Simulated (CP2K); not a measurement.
# CrB2 in CP2K: convergence with k mesh

Input of the first run (k mesh 3 × 3 × 3); the others differ in this setting and in those tied to it:

crb2_converge.inp

```
&GLOBAL
  PROJECT crb2_converge
  RUN_TYPE ENERGY_FORCE
  PRINT_LEVEL LOW
&END GLOBAL
&FORCE_EVAL
  METHOD QS
  STRESS_TENSOR ANALYTICAL
  &DFT
    BASIS_SET_FILE_NAME BASIS_MOLOPT
    POTENTIAL_FILE_NAME GTH_POTENTIALS
    UKS T
    MULTIPLICITY 5
    &MGRID
      CUTOFF 500
      REL_CUTOFF 60
      NGRIDS 4
    &END MGRID
    &QS
      METHOD GPW
      EPS_DEFAULT 1.0E-9
    &END QS
    &KPOINTS
      SCHEME MONKHORST-PACK 3 3 3
      GAMMA_CENTERED T
      SYMMETRY T
      SYMMETRY_BACKEND SPGLIB
    &END KPOINTS
    &SCF
      SCF_GUESS ATOMIC
      EPS_SCF 1.0E-6
      MAX_SCF 150
      ADDED_MOS 15 19
      CHOLESKY OFF
      EPS_EIGVAL 1.0E-7
      &DIAGONALIZATION ON
        ALGORITHM STANDARD
      &END DIAGONALIZATION
      &MIXING ON
        METHOD PULAY_MIXING
        ALPHA 0.4
        BETA 1.5
        NBUFFER 6
      &END MIXING
      &SMEAR ON
        METHOD FERMI_DIRAC
        ELECTRONIC_TEMPERATURE 580.23
      &END SMEAR
    &END SCF
    &XC
      &XC_FUNCTIONAL
        &LDA_X
        &END LDA_X
        &LDA_C_PW
        &END LDA_C_PW
      &END XC_FUNCTIONAL
    &END XC
    &PRINT
      &KPOINTS ON
      &END KPOINTS
      &MULLIKEN ON
      &END MULLIKEN
      &MO ON
        ENERGIES T
        OCCUPATION_NUMBERS T
        &EACH
          QS_SCF 0
        &END EACH
        ADD_LAST NUMERIC
      &END MO
    &END PRINT
  &END DFT
  &SUBSYS
    &CELL
      ABC 2.9700000000 2.9700000000 3.0700000000
      ALPHA_BETA_GAMMA 90.0000000000 90.0000000000 120.0000000004
      PERIODIC XYZ
    &END CELL
    &COORD
      Cr  0.0000000000 0.0000000000 0.0000000000
      B   1.4850000001 0.8573651496 1.5350000000
      B   -0.0000000001 1.7147302996 1.5350000000
    &END COORD
    &KIND Cr
      BASIS_SET DZVP-MOLOPT-SR-GTH-q14
      POTENTIAL GTH-PADE-q14
      MAGNETIZATION 3.0
    &END KIND
    &KIND B
      BASIS_SET DZVP-MOLOPT-SR-GTH-q3
      POTENTIAL GTH-PADE-q3
    &END KIND
    &PRINT
      &ATOMIC_COORDINATES ON
      &END ATOMIC_COORDINATES
      &CELL ON
      &END CELL
    &END PRINT
  &END SUBSYS
  &PRINT
    &FORCES ON
    &END FORCES
    &STRESS_TENSOR ON
    &END STRESS_TENSOR
  &END PRINT
&END FORCE_EVAL
```

Potentials or basis: GTH_POTENTIALS Cr GTH-PADE-q14, B GTH-PADE-q3; DZVP-MOLOPT-SR-GTH basis.

Run with:

```console
$ OMP_NUM_THREADS=1 cp2k.psmp -i crb2_converge.inp -o crb2_converge.out
```

Hardware: 1 thread of Arm Neoverse V2, on a shared host.

```tsv
k mesh	energy less the tightest run, at zero smearing (meV/atom)	pressure (GPa)	absolute moment (μB)	SCF cycles	CPU time (s)	peak memory (GiB)
3 × 3 × 3	-32.28	-14.34	2.10	14	51	0.29
4 × 4 × 3	-7.99	-15.45	1.85	21	74	0.29
5 × 5 × 4	not converged	-	-	-	-	-
6 × 6 × 5	-8.29	-18.41	1.43	42	160	0.3
7 × 7 × 6	-1.09	-18.44	1.42	61	260	0.3
9 × 9 × 7	0.34	-17.15	1.59	92	480	0.3
10 × 10 × 9	-1.03	-18.27	1.44	45	300	0.31
13 × 13 × 11	0.00	-18.07	1.46	99	1000	0.33
```

Not settled before the last step: the energy (to 1 meV/atom), the pressure (to 0.1 GPa), the absolute moment (to 0.02 μB). Meshes of other sizes hit other points, so gaps and Fermi surfaces needn't settle smoothly. The tightest run that finished is the yardstick and may itself not be fully converged.

Caveat, for the tightest run too: the basis of atomic orbitals isn't converged, which shifts pressures, moduli and gaps; a cell with one magnetic atom can't hold antiferromagnetic order, which such compounds often take.
